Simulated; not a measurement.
Ti3Sn: the effect of target pressure

The system is Ti3Sn.

```
Sn Ti
1.0
     4.15693    0.00000    0.00000
     0.00000    4.15693    0.00000
     0.00000    0.00000    4.15693
Sn Ti
1 3
Direct
  0.00000 0.00000 0.00000
  0.00000 0.50000 0.50000
  0.50000 0.00000 0.50000
  0.50000 0.50000 0.00000
```

Measurements of this composition are mostly on another form, of space group No. 194.

Alike in all runs:

| Property | Result |
| --- | --- |
| Program | unnamed code |
| Task | relaxation of cell and atoms |
| Functional | PBEsol |
| Potentials or basis | built-in PAW |
| Cutoff | 420 eV (not typed: the program's choice for these potentials) |
| k mesh | 7 × 7 × 7 |
| Occupations | fermi-dirac, width 0.05 eV |
| Spin | no spin polarisation |

Each run relaxes the cell or the atoms first.

**Question.** One run gave: relaxed volume 14.62 Å³/atom. Which target pressure did it use?
A. 30 GPa
B. 20 GPa
C. 0 GPa
D. 10 GPa
E. 2 GPa

**Answer.** A.

```tsv
target pressure	relaxed volume (Å³/atom)
0 GPa	17.40
2 GPa	17.13
5 GPa	16.75
10 GPa	16.21
20 GPa	15.32
30 GPa	14.62
```

Caveats: the plane-wave basis is chosen anew once the cell has moved, so the energies of steps on either side of that aren't comparable; the PAW data sets come from PBE, with cores solved anew for the run's functional, which leaves a small shift of forces and pressure; the volume moved by over 15 % (some runs).

Run times: 6 timed runs behind this (PBEsol cell relaxation; inputs of 4 atoms) needed 4.7 to 5.7 s of wall time each (median 5 s), on 2 threads of Intel Xeon 6975P-C (Granite Rapids). Launch command: `dft run input.yaml --threads 2 --pin off --max-ram 5632MiB --backend cpu --events-out ev --progress --plain --runs-dir out`. The hosts were shared with other jobs. The program was a development build.
